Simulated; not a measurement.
# A film clamped to a substrate in AlN

The calculation used an electronic-structure code, DFT r2SCAN, scalar-relativistic, plane waves, PAW. The runs took a 500 eV cutoff, a Γ-centred 12×12×6 mesh and Gaussian smearing (0.05 eV). No spin polarisation. Energies are free energies at this smearing, counted from the undisturbed cell; pressure is positive in compression.

The starting cell (relaxed at this level):

```yaml
crystal:
  lattice:
    - [3.10667, 0.00000, 0.00000]
    - [-1.55333, 2.69045, 0.00000]
    - [0.00000, 0.00000, 4.97840]
  atoms:
    - { symbol: Al, position: [0.33333, 0.66667, 0.00169] }
    - { symbol: Al, position: [0.66667, 0.33333, 0.50169] }
    - { symbol: N, position: [0.33333, 0.66667, 0.38331] }
    - { symbol: N, position: [0.66667, 0.33333, 0.88331] }
```

The cell (4 atoms, V0 = 41.61 Å³) is strained by p along both x and y and by q along z, fractional coordinates fixed. τp = (1/V0) ∂E/∂p = (σxx + σyy)(1 + p)(1 + q) and τq = (1/V0) ∂E/∂q = σzz(1 + p)², with tension positive.

| p | q | ΔE (meV/atom) | τp (GPa) | τq (GPa) |
| --- | --- | --- | --- | --- |
| 0.000 | 0.000 | 0.00 | -0.03 | -0.01 |
| -0.040 | 0.000 | 67.66 | -55.04 | -5.69 |
| 0.040 | 0.000 | 53.98 | 39.32 | 5.06 |
| 0.000 | -0.040 | 27.11 | -5.86 | -21.96 |
| 0.000 | 0.040 | 22.10 | 4.86 | 16.20 |

**Question.** Get the second derivatives of the energy density.

**Answer.** Central differences give A = ∂τp/∂p = 1179 GPa (C11 + C22 + 2 C12), C = ∂τq/∂q = 477 GPa (C33) and the cross term B = ∂τq/∂p = 134 GPa (C13 + C23); ∂τp/∂q = 134 GPa must equal B, and any difference shows higher-order terms. Steps this large leave an error of some per cent of A or C in all of these, which can swamp a small B. The ions are clamped.

**Question.** A film of this crystal grows with z along the normal on a substrate that imposes p. How does its thickness respond, and what does the misfit cost?

**Answer.** Count p and q from the stress-free cell. A free surface needs τq = 0, so q = −(B/C) p = -0.28 p. The energy density left is (A − B²/C) p²/2 = M p², with the biaxial modulus M = 571 GPa; a misfit of 1 % costs 3.71 meV/atom, against 3.83 meV/atom if the thickness were held.

At p = -0.080 the energies along q are 498.3 (q = -0.080), 364.9 (q = -0.040), 303.5 (q = 0.000), 295.9 (q = 0.040), 328.3 (q = 0.080) meV/atom.

**Question.** Does the linear rule hold at this misfit?

**Answer.** A parabola through the lowest point and its neighbours has its minimum at q = 0.028, 294.0 meV/atom. With the stress left in the starting cell, τp0 and τq0, linear elasticity gives q = −(τq0 + Bp)/C = 0.023 and E = V0(τp0 p + τq0 q + Ap²/2 + Bpq + Cq²/2)/N = 237.3 meV/atom. The energies differ by more than a tenth, so the quadratic law fails here: the gap holds the anharmonic part, with some error from the wide steps. Cubic terms also shift the vertex of so wide a parabola.

Forces appear on the atoms along this scan, and letting them relax would lower the energy and soften the response.

Cost: 18 runs of about 2.7 core-minutes in all, on Arm Neoverse V2 (shared hosts).

Compression costs more than equal tension along both strain directions, as expected when short-range repulsion rises steeply while the polar-covalent Al–N bonds soften on stretching. The same asymmetry explains why the strongly compressed film lies above the harmonic estimate, at 294.0 against 237.3 meV/atom. For small misfits, letting the thickness adjust recovers little energy, because the in-plane and axial strains are only weakly coupled compared with the direct stiffnesses.

That weak coupling is partly a product of the fixed fractional coordinates. The thickness response of -0.28 per unit misfit is clearly smaller in magnitude than that known for wurtzite AlN. In the real crystal the internal parameter shifts with strain, so bond angles take up part of the deformation that here must go into bond lengths. This lowers C33 but raises C13, so relaxation would strengthen the Poisson response even as it softens the lattice. The elastic cost alone doesn't give a critical film thickness, which also depends on the energy of misfit dislocations.
